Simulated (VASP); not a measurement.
Wanted: the native input for a VASP 6.6.1 run.

```yaml
Task: G0W0 quasiparticle levels
Functional: PBE
Potentials_or_basis: VASP PAW PBE potentials, release 64 (La_GW, N_GW)
Cutoff: 450 eV
k_mesh: 4 × 4 × 4
Occupations: gaussian, width 0.01 eV
Spin: no spin polarisation
GW_scheme: G0W0
GW_iterations: 1
Cutoff_of_the_response_function: 150
Frequency_points: 50
Empty_bands: 311
Further_INCAR_settings: ALGO = EVGW0; EDIFF = 1e-08; NBANDS = 327
```

Crystal: LaN.

```
La N
1.0
     4.45848    0.00000    0.00000
     0.00000    4.45848    0.00000
     0.00000    0.00000    3.75611
La N
2 2
Direct
  0.00000 0.50000 0.73851
  0.50000 0.00000 0.26149
  0.00000 0.00000 0.00000
  0.50000 0.50000 0.00000
```

The cell comes from a database or a generator and needn't be the stable form of this composition.

One way to write it, as run:

POSCAR

```
LaN
1.0
    4.4584850000      0.0000000000      0.0000000000
    0.0000000000      4.4584850000      0.0000000000
    0.0000000000      0.0000000000      3.7561090000
La N
2 2
Direct
    0.0000000000      0.5000000000      0.7385100000
    0.5000000000      0.0000000000      0.2614900000
    0.0000000000      0.0000000000      0.0000000000
    0.5000000000      0.5000000000      0.0000000000
```

INCAR.step1

```
SYSTEM = LaN
ALGO     = Normal         ! electronic algorithm
EDIFF    = 1E-8           ! SCF threshold, eV
ENCUT    = 450            ! plane-wave cutoff, eV
GGA      = PE             ! functional
ISMEAR   = 0              ! smearing method
LASPH    = .True.         ! aspherical terms in the spheres
LCHARG   = .False.        ! write CHGCAR
LREAL    = .False.        ! projectors in reciprocal space
LWAVE    = .True.         ! write WAVECAR
NELM     = 80             ! most SCF steps
PREC     = Accurate       ! precision mode
SIGMA    = 0.01           ! smearing width, eV
```

INCAR.step2

```
SYSTEM = LaN
ALGO     = Exact          ! electronic algorithm
EDIFF    = 1E-8           ! SCF threshold, eV
ENCUT    = 450            ! plane-wave cutoff, eV
GGA      = PE             ! functional
ISMEAR   = 0              ! smearing method
ISTART   = 1            
LASPH    = .True.         ! aspherical terms in the spheres
LCHARG   = .False.        ! write CHGCAR
LOPTICS  = .True.         ! frequency-dependent dielectric function
LREAL    = .False.        ! projectors in reciprocal space
LWAVE    = .True.         ! write WAVECAR
NBANDS   = 327            ! bands
NELM     = 1              ! most SCF steps
PREC     = Accurate       ! precision mode
SIGMA    = 0.01           ! smearing width, eV
```

INCAR.step3

```
SYSTEM = LaN
ALGO     = EVGW0          ! electronic algorithm
EDIFF    = 1E-8           ! SCF threshold, eV
ENCUT    = 450            ! plane-wave cutoff, eV
ENCUTGW  = 150            ! cutoff of the response function
GGA      = PE             ! functional
ISMEAR   = 0              ! smearing method
ISTART   = 1            
LASPH    = .True.         ! aspherical terms in the spheres
LCHARG   = .False.        ! write CHGCAR
LREAL    = .False.        ! projectors in reciprocal space
LWAVE    = .False.        ! write WAVECAR
NBANDS   = 327            ! bands
NBANDSGW = 24           
NELMGW   = 1            
NOMEGA   = 50             ! frequency points
PREC     = Accurate       ! precision mode
PRECFOCK = Fast         
SIGMA    = 0.01           ! smearing width, eV
```

KPOINTS

```
k-points
0
Gamma
  4 4 4
  0 0 0
```

Potentials or basis: VASP PAW PBE potentials, release 64 (La_GW, N_GW).

Command:

```sh
$ cat potpaw_PBE.64/La_GW/POTCAR potpaw_PBE.64/N_GW/POTCAR > POTCAR
$ cp INCAR.step1 INCAR
$ mpirun -np 1 vasp_std > vasp.out
$ cp INCAR.step2 INCAR
$ mpirun -np 1 vasp_std > vasp.out
$ cp INCAR.step3 INCAR
$ mpirun -np 1 vasp_std > vasp.out
```

It gave:

The band gap on the k mesh, mean-field level is 1.69 eV, indirect (least direct gap 1.96 eV). The quasiparticle gap is 1.89 eV and the least direct quasiparticle gap is 2.19 eV.

Caveat: bands, screening cutoff and mesh are small and nothing is extrapolated, so the quasiparticle values aren't converged; spin-orbit coupling is left out, which moves the levels of the heavy elements.

Run time: 64 min on 1 thread of AMD EPYC 7R43 64-Core Processor (Zen 3), on a shared host, peak memory 1.2 GiB.
